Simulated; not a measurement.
This script for a convergence test of the plane-wave cutoff of PbS, space group P-6m2 with the DFT code, driven from Python holds a mistake.

Script `pbs_ecut.py`:
```python
"""Convergence of PbS with the plane-wave cutoff."""

import warnings

import dft as az
import pandas as pd

warnings.simplefilter("ignore", az.DeckWarning)

cell = (
    az.Lattice.from_parameters(4.0897, 4.0897, 3.78817, alpha=90, beta=90, gamma=120)
    .space_group(187)
    .atom("Pb", (0.0, 0.0, 0.0))
    .atom("S", (2 / 3, 1 / 3, 0.5))
)

calc = (
    cell.calculation()
    .functional("lda")
    .kpoints(6, 6, 6)
    .occupations("Fixed")
    .stress()
)

rows = []
for value in [250, 300, 350, 400, 450]:
    summary = calc.basis(value).run().report
    rows.append((value, summary["free_energy_ev"] / len(summary["lattice"]["sites"]), summary["n_iterations"], sum(summary["stress_gpa"][i][i] for i in range(3)) / 3, summary["n_pw"]))

table = pd.DataFrame(rows, columns=["cutoff (eV)", "F/atom (eV)", "iterations", "P (GPa)", "plane waves"])
print(table.round(5).to_string(index=False))

# the last row is the reference
for row in rows[:-1]:
    shift = 1000 * (row[1] - rows[-1][1])
    print(f"{row[0]}: {shift:+.2f} meV/atom" + ("  (within 1 meV)" if abs(shift) < 1 else ""))
```

Output of `python pbs_ecut.py`:
```text
RunWarning: iter 1: σ=0 fill of 10 bands saw a band overlap (occupied 7.5956 eV > unoccupied 6.9130 eV) — on an unconverged iterate often a transient of an unconverged empty band; one that stands at the close is told there (band_overlap_at_count); if the run fails to converge, the spectrum is likely genuinely metallic at σ=0 — use a smearing of finite width or the tetrahedron method (which not every kind of run takes: see the entry of scf.occupations.method in the input reference), with at [...]
RunWarning: the bands overlap at the fill by count (10 filled at each k-point of a channel): the highest filled level, 7.498729 eV at k-index 24, stands 0.5665 eV over the lowest empty one, 6.932195 eV at k-index 27, so that a fill of the lowest levels lies lower and no gap is reported. A metal, or a carrier in a host's bands, wants a smearing of finite width or the tetrahedron method (`scf.occupations.method`). A defect's level that its images broaden is meant whole, and this fill is then the [...]
 cutoff (eV)  F/atom (eV)  iterations  P (GPa)  plane waves
         250  -6235.98470           7 -4.41355          465
         300  -6236.28667           6 -4.21706          653
         350  -6236.31289           6 -4.22606          851
         400  -6236.31426           6 -4.23233          997
         450  -6236.31469           6 -4.23274         1171
250: +330.00 meV/atom
300: +28.03 meV/atom
350: +1.80 meV/atom
400: +0.43 meV/atom  (within 1 meV)
```
(Warnings from the package without file and line, shortened, repeats left out.)

The script ran to its end, but the result can't be trusted. Why?

The fault: fixed occupations, though the bands overlap at this level of theory. The correction:

```diff
--- before
+++ after
@@ -20,3 +20,3 @@
     .kpoints(6, 6, 6)
-    .occupations("Fixed")
+    .occupations("fermi_dirac", width=0.05)
     .stress()
```

The mended script runs so:

`python pbs_ecut.py` gives:
```text
 cutoff (eV)  F/atom (eV)  iterations  P (GPa)  plane waves
         250  -6235.99002           6 -4.69223          465
         300  -6236.29221           6 -4.49672          653
         350  -6236.31849           6 -4.50473          851
         400  -6236.31986           6 -4.51097          997
         450  -6236.32029           6 -4.51133         1171
250: +330.27 meV/atom
300: +28.08 meV/atom
350: +1.81 meV/atom
400: +0.43 meV/atom  (within 1 meV)
```

Reading the output:
- For a metal this k-point mesh is coarse: on a finer one energies can move by several to tens of meV an atom and pressures by half a GPa or more, differences at one mesh by less.
- Pressure is positive in compression.
- Spin-orbit coupling, which matters for elements this heavy, is left out.
- The structure comes from a database of computed cells and needn't be a stable or known phase.
- Shifts are counted from the last row, which is itself no proven limit.
- The script silences the warnings on its input, which a real study should read.
- Run time: 7.3 s on 1 thread of Arm Neoverse V2, with other jobs on the host, peak memory 0.43 GiB.
